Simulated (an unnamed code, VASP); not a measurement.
**RbCl: VASP beside the unnamed code**

```
Rb Cl
1.0
     3.71689    0.00000    0.00000
     0.00000    3.71689    0.00000
     0.00000    0.00000    3.71689
Rb Cl
1 1
Direct
  0.00000 0.00000 0.00000
  0.50000 0.50000 0.50000
```

Change from the starting cell: volume scaled by 0.98, PAW files.

Alike in both runs: task electric field gradients; functional PBE; k mesh 7 × 7 × 7; occupations fermi-dirac, width 0.02 eV; no spin polarisation.

```csv
,VASP,unnamed code
version,VASP 6.6.1,unnamed code
potentials or method,"VASP PAW PBE potentials, release 64 (Rb_sv, Cl)","PAW with the unnamed code's default frozen-core files, scalar-relativistic"
plane-wave cutoff (eV),520,420
valence electrons in the cell,16,16
```

|  | VASP | unnamed code | unnamed code less VASP |
| --- | --- | --- | --- |
| gap on the k mesh at the Fermi level (eV) | 5.90 | 5.90 | +0.005 |
| pressure (GPa) | 6.4 | 6.3 | -0.06 |
| Vzz of the field gradient on the site that differs most (V/Å²) | 0.0 | 0.0 | 0.00 |

The unnamed code warned: «gradients_without_spin_orbit».

Caveats: an odd mesh through Γ misses points on the zone boundary, where band edges often lie.
